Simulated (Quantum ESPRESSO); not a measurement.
Runs of Quantum ESPRESSO 7.5 on CrN. The structure is cubic, space group F-43m (No. 216). Conventional cell: a = 4.400 Å, b = 4.400 Å, c = 4.400 Å, α = 90.00°, β = 90.00°, γ = 90.00°. Around Cr (site symmetry -43m) lie 4 N at 1.91 Å. N (site symmetry -43m) has 4 Cr at 1.91 Å as nearest neighbours. The cell comes from a database or a generator and needn't be the stable form of this composition.

| level | U | gap on the mesh (eV) | pressure (GPa) | moment (μB) |
| --- | --- | --- | --- | --- |
| PBEsol+U | Cr d U = 8 eV | none | -0.1 | 3.00 |
| PBEsol+U | Cr d U = 5 eV | none | -0.1 | 3.00 |
| PBEsol+U | Cr d U = 3 eV | none | 0.0 | 2.50 |
| PBEsol | - | none | 0.0 | 1.74 |
| PBEsol+U | Cr d U = 6 eV | none | -0.1 | 3.00 |
| PBEsol+U | Cr d U = 1 eV | none | 0.0 | 2.08 |
| PBEsol+U | Cr d U = 2 eV | none | 0.0 | (a) |
| PBEsol+U | Cr d U = 4 eV | none | -0.1 | 3.00 |

Alike in all rows: task relaxation of cell and atoms; potentials or basis GBRV 1.5 PBEsol; spin collinear, ferromagnetic start; cell relaxed to 0.3 kbar; k mesh 10 × 10 × 10; cutoff (eV) 612; smearing fermi-dirac 0.05 eV.

Fill in the values left out.

(a) 2.27.

Caveats: a cell with one magnetic atom can't hold antiferromagnetic order, which such compounds often take.

A gap of «none» marks a metal or a gap under the smearing width.

Wall-clock times with 2 atoms in the input: PBEsol cell relaxation, 42 s; PBEsol+U cell relaxation (7 runs), 44 to 74 s each. They ran on 2 MPI ranks of Arm Neoverse V2. Launch command: `OMP_NUM_THREADS=1 mpirun -n 2 pw.x -nk 2 -in pw.in > pw.out`. This isn't a like-for-like benchmark. The hosts were shared with other jobs, which can slow a run.
